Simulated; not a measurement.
# NiO: the effect of functional

Crystal: NiO.

```
CELL_PARAMETERS angstrom
0.00000 2.04332 2.04332
2.04332 0.00000 2.04332
2.04332 2.04332 0.00000
ATOMIC_POSITIONS crystal
Ni 0.00000 0.00000 0.00000
O 0.50000 0.50000 0.50000
```

The cell isn't the ideal one: volume scaled by 0.94.

Alike in all runs:

| Quantity | Value |
| --- | --- |
| Program | unnamed code |
| Task | single point |
| Potentials or basis | all-electron LAPW, scalar-relativistic |
| Basis error allowed | 0.001 eV/atom |
| k mesh | 11 × 11 × 11 |
| Occupations | fermi-dirac, width 0.05 eV |
| Spin | collinear spin, ferromagnetic start |
| Starting moments | [1.0, 0.0] μB |

Task: One run gave: gap on the mesh none; pressure -7.6 GPa; moment 0.31 μB. Which functional did it use?
A. r2SCAN
B. LDA
C. PBEsol

Result: B.

```tsv
functional	cutoff	gap on the mesh (eV)	pressure (GPa)	moment (μB)
LDA	395 eV (chosen from the basis error)	none	-7.6	0.31
PBEsol	396 eV (chosen from the basis error)	none	5.2	1.26
r2SCAN	396 eV (chosen from the basis error)	0.70	18.6	2.00
```

Caveats: semilocal functionals often make such compounds metallic where correlation or magnetic order opens a gap, which also shifts bond lengths (some runs); a cell with one magnetic atom can't hold antiferromagnetic order, which such compounds often take (some runs); an odd mesh through Γ misses points on the zone boundary, where band edges often lie (some runs).

A gap of «none» marks a metal or a gap under the smearing width.

Runs at the PBE level aren't shown here.

Wall time of the runs with 2 atoms in the input: LDA single point, 16 s; PBEsol single point, 17 s; r2SCAN single point, 33 s. They ran on 2 threads of Arm Neoverse V1. Launch command: `dft run input.yaml --threads 2 --pin off --max-ram 6144MiB --backend cpu --events-out ev --progress --plain --runs-dir out`. The times give a sense of scale, and aren't a controlled comparison. The hosts were shared, and the program was a development build.
